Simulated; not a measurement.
Consider a crystal of TiGe2 in space group P4/mmm (No. 123), with Ti on 1d; Ge on 2g.

These are results of an electronic-structure code, DFT PBE, scalar-relativistic, plane waves, PAW, not measurements. Cutoff 420 eV, Γ-centred mesh, Gaussian smearing, no spin polarisation.

Energies over the elements count from the elements' standard structures at the same level, with no fitted energy shifts.

Question: Which cell and coordinates does it relax to?

Answer:

Space group P4/mmm (No. 123). a = 2.899 Å, b = 2.899 Å, c = 6.169 Å, α = 90.00°, β = 90.00°, γ = 90.00°
```
atom  site  symmetry       x       y       z
  Ti    1d     4/mmm  0.5000  0.5000  0.5000
  Ge    2g       4mm  0.0000  0.0000  0.7970
```

Ti is surrounded by 8 Ge at 2.75 Å and 4 Ti at 2.90 Å; Ge has 1 Ge at 2.50 Å, 4 Ti at 2.75 Å and 4 Ge at 2.90 Å. Another local minimum with the same sites may exist.

Question: And its energy and gap?

Answer: The energy over the elements is −0.32 eV/atom and the gap on the 16×16×8 mesh of the 3-atom cell is 0 eV (a metal).

The last run used Gaussian smearing of 0.10 eV. A structure relaxed within its symmetry needn't be a true minimum. Another cell of TiGe2 relaxed alike, in Fddd (a cell as deposited in COD), lies 109 meV/atom lower, so this cell isn't the stable form at this level.

Wall time of the runs, where recorded: PBE single point (2 runs, 3 atoms), 2 to 8.4 s each; PBE cell relaxation (3 runs, 3 to 6 atoms), 34 s to 4.8 min each. They ran on one thread of Arm Neoverse V2. The times give a sense of scale, and aren't a controlled comparison. The hosts were shared, and the program was a development build.
